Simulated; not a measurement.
Varying the input for RbPbCl3

The reference input for the program (plane-wave DFT with PAW):

```yaml
crystal:
  lattice:
    - [5.723076, 0.0, 0.0]
    - [0.0, 5.723076, 0.0]
    - [0.0, 0.0, 5.723076]
  atoms:
    - { symbol: Rb, position: [0.5, 0.5, 0.5] }
    - { symbol: Pb, position: [0.0, 0.0, 0.0] }
    - { symbol: Cl, position: [0.5, 0.0, 0.0] }
    - { symbol: Cl, position: [0.0, 0.5, 0.0] }
    - { symbol: Cl, position: [0.0, 0.0, 0.5] }
basis:
  ecutwfc: 420
kpoints:
  mp_grid: { grid: [4, 4, 4] }
hamiltonian:
  xc: pbe
scf:
  occupations: { method: gaussian, width: 0.1 }
output:
  forces: true
  stress: true
  eigenvalues: true
```

Command:

```bash
dft run input.yaml --threads 1 --pin off --max-ram 1331MiB --backend cpu --events-out ev --progress --plain --runs-dir out
```

The run converges in 6 SCF iterations on 10 irreducible k-points: pressure -0.08 GPa, gap on the sampled k-points 2.21 eV.

These settings were drawn at random to show what each does; none of the numbers is a converged property of the crystal. Each trial's input is given as a difference from the reference's; energies are extrapolated to zero smearing where there is one, and pressure is positive in compression. Charged cells sit in a uniform background, and their pressures hang on that convention.

**Question.** Trial 1:

```diff
 crystal:
   lattice:
-    - [5.723076, 0.0, 0.0]
-    - [0.0, 5.723076, 0.0]
-    - [0.0, 0.0, 5.723076]
+    - [5.533743056, 0.0, 0.0]
+    - [0.0, 5.533743056, 0.0]
+    - [0.0, 0.0, 5.533743056]
 basis:
+  ecutrho_ratio: 12
 kpoints:
-  mp_grid: { grid: [4, 4, 4] }
+  mp_grid: { grid: [1, 1, 1], shift: [0.01, 0.66, 0.97] }
 scf:
+  conv_thr: 1.0e-08
+  max_iter: 79
```

What happens?

**Answer.** The program refuses the input:

```text
Error: YAML parse error: error: line 21 column 3: unknown field `conv_thr`, expected one of max_iter, algorithm, n_extra_bands, self_checks, convergence, lower_state_search, omitted_lower_state_checks, lower_solution_reach, mixing, occupations, eigensolver, initial_density, exx
```

Next try, without the unknown key:

```diff
 scf:
-  conv_thr: 1.0e-08
```

The run converges in 8 SCF iterations on 1 irreducible k-point: energy 411 meV per atom below the reference, pressure -0.44 GPa, gap on the sampled k-points 5.51 eV.

**Question.** Trial 2:

```diff
 kpoints:
-  mp_grid: { grid: [4, 4, 4] }
+  mp_grid: { grid: [1, 1, 1] }
 hamiltonian:
-  xc: pbe
+  xc: pbesol
```

How does this run end?

**Answer.** The run converges in 7 SCF iterations on 1 irreducible k-point: pressure -4.69 GPa, gap on the sampled k-points 5.22 eV.

**Question.** Trial 3:

```diff
 basis:
-  ecutwfc: 420
+  ecutwfc: "12 Ha"
+  xc_grid: 0
 kpoints:
-  mp_grid: { grid: [4, 4, 4] }
+  mp_grid: { grid: [1, 1, 1] }
 hamiltonian:
-  xc: pbe
+  xc: r2scan
 scf:
-  occupations: { method: gaussian, width: 0.1 }
+  occupations: { method: fixed }
+  n_extra_bands: 2
+  max_iter: 93
```

What happens?

**Answer.** The program refuses the input:

```text
Error: YAML parse error: error: line 14 column 12: basis.xc_grid: `0` is not a whole number from 1 to 63 (the points along each axis for each point of the dense box); leave the key out and the level goes by the root key accuracy, what the run computes, its functional and its kind of files
```

Next try, with these keys changed back:

```diff
 basis:
-  xc_grid: 0
```

The run converges in 7 SCF iterations on 1 irreducible k-point: pressure -4.53 GPa, gap on the sampled k-points 6.03 eV. It warns that the cutoff lies under the recommended one, 500 eV for these potentials.

**Question.** Trial 4:

```diff
 hamiltonian:
-  xc: pbe
+  xc: revpbe
```

What happens?

**Answer.** The run converges in 6 SCF iterations on 10 irreducible k-points: pressure 0.91 GPa, gap on the sampled k-points 2.30 eV.

**Question.** Trial 5:

```diff
+total_charge: -2
 basis:
-  ecutwfc: 420
+  ecutwfc: 43.0
 kpoints:
-  mp_grid: { grid: [4, 4, 4] }
+  mp_grid: { grid: [2, 2, 2] }
 hamiltonian:
-  xc: pbe
+  xc: pw92
+  hubbard: { sites: [{ site: 7, l: d, u_eff: 3.0 }] }
 scf:
-  occupations: { method: gaussian, width: 0.1 }
+  occupations: { method: tetrahedron }
+  mixing: { algorithm: anderson, ndim: 12, preconditioner: kerker }
+  max_iter: 55
+accuracy: high
```

What does the program give?

**Answer.** The program refuses the input:

```text
Error: invalid value for `hamiltonian.hubbard.sites[].site`: index 7 out of range (n_sites = 5)
```

Next try, with these keys changed back:

```diff
 hamiltonian:
-  hubbard: { sites: [{ site: 7, l: d, u_eff: 3.0 }] }
```

The run converges in 18 SCF iterations on 4 irreducible k-points: pressure -32.79 GPa (with the neutralising background of the charged cell) (unreliable at so low a cutoff), no gap. It warns that the printed bands weren't solved further after the SCF; that the cutoff lies under the recommended one, 420 eV for these potentials; that forces and stress under tetrahedra may miss the energy's slope.

**Question.** Trial 6:

```diff
 kpoints:
-  mp_grid: { grid: [4, 4, 4] }
+  mp_grid: { grid: [1, 1, 1], shift: [0, 0, 0.5] }
 hamiltonian:
+  dispersion: d3bjatm
 scf:
-  occupations: { method: gaussian, width: 0.1 }
+  occupations: { method: tetrahedron_uncorrected }
```

What happens?

**Answer.** The run converges in 7 SCF iterations on 1 irreducible k-point: pressure -2.39 GPa, gap on the sampled k-points 3.98 eV. It warns that the tetrahedra were set aside for another filling of the bands.

**Question.** Trial 7 (volume scaled):

```diff
 crystal:
   lattice:
-    - [5.723076, 0.0, 0.0]
-    - [0.0, 5.723076, 0.0]
-    - [0.0, 0.0, 5.723076]
+    - [5.6535580763, 0.0, 0.0]
+    - [0.0, 5.6535580763, 0.0]
+    - [0.0, 0.0, 5.6535580763]
 kpoints:
-  mp_grid: { grid: [4, 4, 4] }
+  mp_grid: { grid: [1, 1, 1] }
 scf:
-  occupations: { method: gaussian, width: 0.1 }
+  occupations: { method: fixed }
+  n_extra_bands: 20
+relax:
+  adjacent_minimum: "off"
+  f_tol: 0.08
+  max_steps: 30
+  cell: { fix: [shape] }
```

What happens?

**Answer.** The relaxation ends after 5 steps and 27 SCF iterations, 40.3 meV per atom in free energy under its start, at 32.23 Å³/atom: energy 722 meV per atom below the reference, pressure -0.02 GPa, gap on the sampled k-points 5.50 eV.

**Question.** Trial 8:

```diff
 basis:
-  ecutwfc: 420
+  ecutwfc: 30
 hamiltonian:
+  hubbard:
+    sites: [{ species: Cl, l: p, u_eff: 2.3 }]
+    projectors: ortho-atomic
 scf:
-  occupations: { method: gaussian, width: 0.1 }
+  occupations: { method: methfessel_paxton, width: "0.005 Ry" }
+  lower_state_search: standard
+  n_extra_bands: 5
+  mixing: { beta: 0.58, preconditioner: kerker, q_tf: 1.3 }
+  convergence: { dr2_threshold: "1e-8 eV" }
+  max_iter: 73
```

How does this run end?

**Answer.** The run converges in 10 SCF iterations on 10 irreducible k-points: pressure -283 GPa (unreliable at so low a cutoff), no gap. It warns that the cutoff lies under the recommended one, 420 eV for these potentials; that the count of filled bands differs between k-points; that the SCF threshold is loose for the stress. Under a U the state reached may not be the lowest.

**Question.** Trial 9:

```diff
 hamiltonian:
+  hubbard: { sites: [{ species: Cl, l: p, u_eff: 5.3 }] }
 scf:
+  lower_state_search: standard
```

How does this run end?

**Answer.** The run converges in 8 SCF iterations on 10 irreducible k-points: pressure 0.76 GPa, gap on the sampled k-points 3.30 eV.

**Question.** Trial 10 (volume scaled):

```diff
 crystal:
   lattice:
-    - [5.723076, 0.0, 0.0]
-    - [0.0, 5.723076, 0.0]
-    - [0.0, 0.0, 5.723076]
+    - [5.7983882682, 0.0, 0.0]
+    - [0.0, 5.7983882682, 0.0]
+    - [0.0, 0.0, 5.7983882682]
 basis:
-  ecutwfc: 420
+  ecutrho_ratio: 12
 kpoints:
-  mp_grid: { grid: [4, 4, 4] }
+  mp_grid: { grid: [1, 1, 1] }
 hamiltonian:
-  xc: pbe
+  xc: lda
 scf:
-  occupations: { method: gaussian, width: 0.1 }
+  occupations: { method: gaussian, width: "0.005 Ry" }
+  mixing: { beta: 0.34 }
+  initial_density: { chi_scale: 0, normalization: atom }
+  eigensolver: { real_solve: false }
+  convergence: { dr2_threshold: "1e-11 eV" }
+  max_iter: 96
```

How does this run end?

**Answer.** The run converges in 10 SCF iterations on 1 irreducible k-point: pressure -6.07 GPa, gap on the sampled k-points 4.80 eV.

Run times: 11 of the runs behind this (inputs of 5 atoms) took 0.55 to 5.4 s of wall time each (median 2.3 s), on one thread (processor not recorded). For example: PBE+D3(BJ)+ATM single point, 0.96 s; PBEsol single point, 1 s; r2SCAN single point, 2.3 s; PBE single point (2 runs), 2.7 to 3 s each; revPBE single point, 3.1 s; PBE cell relaxation, 4.4 s. Each time covers all that its run computed. The program was a development build.
